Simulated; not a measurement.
## MgTe: moving Te off its site

MgTe, F-43m, a = 6.464 Å (as given, not relaxed at this level: 0.0 GPa). This isn't the usual stable structure of the compound. The program: r2SCAN, PAW, 500 eV, Γ-centred 6×6×6 mesh on 2 atoms, Gaussian smearing 0.05 eV; no spin polarisation.

```xyz
2
Lattice="0.0000 3.2320 3.2320 3.2320 0.0000 3.2320 3.2320 3.2320 0.0000" Properties=species:S:1:pos:R:3 pbc="T T T"
Mg    0.0000    0.0000    0.0000
Te    4.8480    4.8480    4.8480
```

Atom 2 (Te) moves by x along the unit vector (0.000, -0.707, -0.707), with its periodic images; all else is held. y is the free energy of the cell over the start, F the force along the path summed over the moved atoms. Symmetry makes y even in x.

| x (Å) | y (meV) | F (eV/Å) |
| --- | --- | --- |
| -0.3000 | ? | ? |
| -0.1500 | 48.4 | 0.65 |
| 0.0000 | 0.0 | 0.00 |
| 0.0750 | 12.0 | -0.32 |
| 0.2250 | 110.0 | -1.00 |
| 0.2625 | 150.8 | -1.18 |

Question: Fit y = c2 x² + c4 x⁴ to the energies of the other rows, give the force constant, and predict energy and force of the missing row.

Answer: Least squares on the rows shown. y = 2131.5 x² + 825.56 x⁴. The force constant is 2 c2 = 4.26 eV/Å² (for all images moving together, not for a lone atom). With two atoms in a cubic cell this is the optical mode at Γ without the LO field: ω = 521.5 √(2 c2/μ) = 238 cm⁻¹ for μ = 20.42 u. The force −dy/dx at the missing row is 1.37 eV/Å (computed 1.37). At x = -0.3000 the fit asked for gives 198.5 meV. The run gave 198.5 meV, the same to the digits shown.

Run times: 5 of the runs behind this (r2SCAN single point; inputs of 2 atoms) took 4.4 to 16 s of wall time each (median 16 s), on one thread (processor not recorded). The program was a development build.
